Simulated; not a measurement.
TiSe: the effect of functional

Crystal: TiSe.

```xyz
4
Lattice="3.5351 0.0000 0.0000 -1.7676 3.0615 0.0000 0.0000 0.0000 6.1783" Properties=species:S:1:pos:R:3 pbc="T T T"
Se    1.7676    1.0205    4.6337
Se    0.0000    2.0410    1.5446
Ti    0.0000    0.0000    3.0891
Ti    0.0000    0.0000    0.0000
```

The cell isn't the ideal one: volume scaled by 0.98.

Alike in all runs:

```yaml
Program: an electronic-structure code
Task: single point
Potentials_or_basis: all-electron LAPW, scalar-relativistic
Cutoff: 250 eV (chosen from the basis error)
Basis_error_allowed: 0.002 eV/atom
k_mesh: 9 × 9 × 5
Occupations: fermi-dirac, width 0.05 eV
Spin: no spin polarisation
```

```tsv
functional	pressure (GPa)
LDA	?
PBEsol	1.9
r2SCAN	6.5
```

Q: What does the run with functional LDA give?

A: Pressure -1.5 GPa.

Run times: 3 timed runs behind this (inputs of 4 atoms) took 12 to 15 s of wall time each, on 2 threads of Arm Neoverse V1 or Arm Neoverse V2. The hosts were shared, so the times are rough. The program was a development build.
